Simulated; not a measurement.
A relaxation computed with an electronic-structure code, from input to last step.

```yaml
crystal:
  lattice:
    - [0.0, 3.1740605154, 3.1740605154]
    - [3.1740605154, 0.0, 3.1740605154]
    - [3.2787717901, 3.2787717901, -0.1047112747]
  atoms:
    - { symbol: Li, position: [0.5, 0.5, 0.5] }
    - { symbol: Li, position: [0.2502311928, 0.2502311928, 0.2493064215] }
    - { symbol: Li, position: [0.7497688072, 0.7497688072, 0.7506935785] }
    - { symbol: Sb, position: [0.0, 0.0, 0.0] }
basis:
  ecutwfc: 500
kpoints:
  mp_grid: { grid: [8, 8, 8] }
hamiltonian:
  xc: r2scan
scf:
  occupations: { method: gaussian, width: 0.02 }
output:
  forces: true
  stress: true
  eigenvalues: true
  write_density: true
  write_potential: true
  elf: true
  volumetric_format: npy
relax:
  adjacent_minimum: "off"
  f_tol: 0.008
  max_steps: 40
  cell: { stress_tol: 0.015, fix: [a, b, gamma] }
```

```bash
dft run input.yaml --threads 1 --pin off --max-ram 2560MiB --backend cpu --events-out ev --progress --plain --runs-dir out
```

All numbers below come from DFT r2SCAN, scalar-relativistic, plane waves, PAW.

Of 5 frames 4 are shown, positions in Å and forces in eV/Å; the SCF threshold varies from step to step. Steps run on the plane waves of an earlier cell, with a Pulay correction in the pressure. The basis is chosen afresh for the last frame, the zero of the energies, and at times for earlier ones too; energy and pressure can step there, also at an unchanged geometry. Where two frames share a geometry here, they differ by under 2 meV/atom and 0.3 GPa.

```xyz
4
Lattice="0.0000 3.1741 3.1741 3.1741 0.0000 3.1741 3.2788 3.2788 -0.1047" Properties=species:S:1:pos:R:3:forces:R:3 pbc="T T T" step=1 free_energy_over_end_meV_per_atom=1.68 pressure_GPa=1.69
Li    3.2264    3.2264    3.1217    0.0000    0.0000    0.0000
Li    1.6117    1.6117    1.5624   -0.0155   -0.0155    0.0155
Li    4.8412    4.8412    4.6810    0.0155    0.0155   -0.0155
Sb    0.0000    0.0000    0.0000    0.0000    0.0000    0.0000
4
Lattice="0.0000 3.1741 3.1741 3.1741 0.0000 3.1741 3.2122 3.2122 -0.0381" Properties=species:S:1:pos:R:3:forces:R:3 pbc="T T T" step=2 free_energy_over_end_meV_per_atom=1.55 pressure_GPa=2.90
Li    3.1931    3.1931    3.1550    0.0000    0.0000    0.0000
Li    1.5796    1.5796    1.5944    0.0518    0.0518   -0.0518
Li    4.8066    4.8066    4.7156   -0.0518   -0.0518    0.0518
Sb    0.0000    0.0000    0.0000    0.0000    0.0000    0.0000
4
Lattice="0.0000 3.1741 3.1741 3.1741 0.0000 3.1741 3.2411 3.2411 -0.0670" Properties=species:S:1:pos:R:3:forces:R:3 pbc="T T T" step=3 free_energy_over_end_meV_per_atom=-0.01 pressure_GPa=2.33
Li    3.2076    3.2076    3.1405    0.0000    0.0000    0.0000
Li    1.6015    1.6015    1.5725   -0.0014   -0.0014    0.0014
Li    4.8136    4.8136    4.7085    0.0014    0.0014   -0.0014
Sb    0.0000    0.0000    0.0000    0.0000    0.0000    0.0000
4
Lattice="0.0000 3.1741 3.1741 3.1741 0.0000 3.1741 3.2403 3.2403 -0.0662" Properties=species:S:1:pos:R:3:forces:R:3 pbc="T T T" step=5 free_energy_over_end_meV_per_atom=0.00 pressure_GPa=2.34
Li    3.2072    3.2072    3.1409    0.0000    0.0000    0.0000
Li    1.6009    1.6009    1.5731    0.0001    0.0001   -0.0001
Li    4.8134    4.8134    4.7088   -0.0001   -0.0001    0.0001
Sb    0.0000    0.0000    0.0000    0.0000    0.0000    0.0000
```

Time: 65 s on 1 thread of Arm Neoverse V1 (shared host), peak memory 0.6 GiB.